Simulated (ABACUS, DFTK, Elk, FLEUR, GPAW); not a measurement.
## GaAs: energy against volume and a worked fit

```cif
data_structure
_symmetry_space_group_name_H-M 'F-43m'
_symmetry_Int_Tables_number 216
_cell_length_a 5.6537
_cell_length_b 5.6537
_cell_length_c 5.6537
_cell_angle_alpha 90.000
_cell_angle_beta 90.000
_cell_angle_gamma 90.000
_cell_volume 180.72
loop_
_atom_site_label
_atom_site_type_symbol
_atom_site_symmetry_multiplicity
_atom_site_Wyckoff_symbol
_atom_site_fract_x
_atom_site_fract_y
_atom_site_fract_z
_atom_site_occupancy
As1 As 4 c 0.25000 0.25000 0.25000 1
Ga1 Ga 4 a 0.00000 0.00000 0.00000 1
```

The cell was scaled at fixed shape and fractions and run with FLEUR, all-electron, FLAPW; PBEsol, k mesh 8 × 8 × 8 on the cell of 2 atoms, fermi-dirac occupations of 0.05 eV, no spin polarisation, no spin-orbit coupling. Energies are those that the program minimises, any entropy of the smearing included.

| V (Å³/atom) | energy over the lowest row (meV/atom) |
| --- | --- |
| 21.2342 | 21.602 |
| 21.6860 | 9.657 |
| 22.1378 | 2.665 |
| 22.5896 | 0.000 |
| 23.0414 | ? |
| 23.4932 | 6.292 |
| 23.9450 | 14.331 |

Q: Fit the third-order Birch-Murnaghan form, give V0, B0 and B′, and predict the energy left open.

A: With y = (V0/V)^(2/3), E = E0 + (9 V0 B0/16) [(y - 1)³ B′ + (y - 1)² (6 - 4y)]. Least squares through the rows shown give V0 = 22.6539 Å³/atom, E0 = -0.007 meV, B0 = 69.14 GPa (1 eV/Å³ = 160.218 GPa) and B′ = 4.49, with a largest miss of 0.033 meV. At V = 23.0414 the form with these constants gives 1.379 meV; the run gave 1.485 meV an atom. Other set-ups at this level, from all their volumes (Å³/atom, GPa): ABACUS, PseudoDojo NC SR 0.4.1 PBEsol standard, plane waves: V0 22.677, B0 68.84; DFTK, PseudoDojo SR PBEsol 0.4.1 standard (PBEsol): V0 22.678, B0 68.84; Elk, all-electron APW+lo, large basis: V0 22.657, B0 68.89; GPAW, PAW data sets generated for this functional: V0 22.992, B0 70.64. Measured volume: 22.58 Å³/atom at 298 K (a printed reference work), so the fit lies +0.3 % from it. The runs are for a static lattice.

Wall times with 2 atoms in the input, where recorded: PBEsol equation of state in GPAW, 74 s on one thread. Each time covers all that its run computed. The hosts were shared with other jobs, which can slow a run.
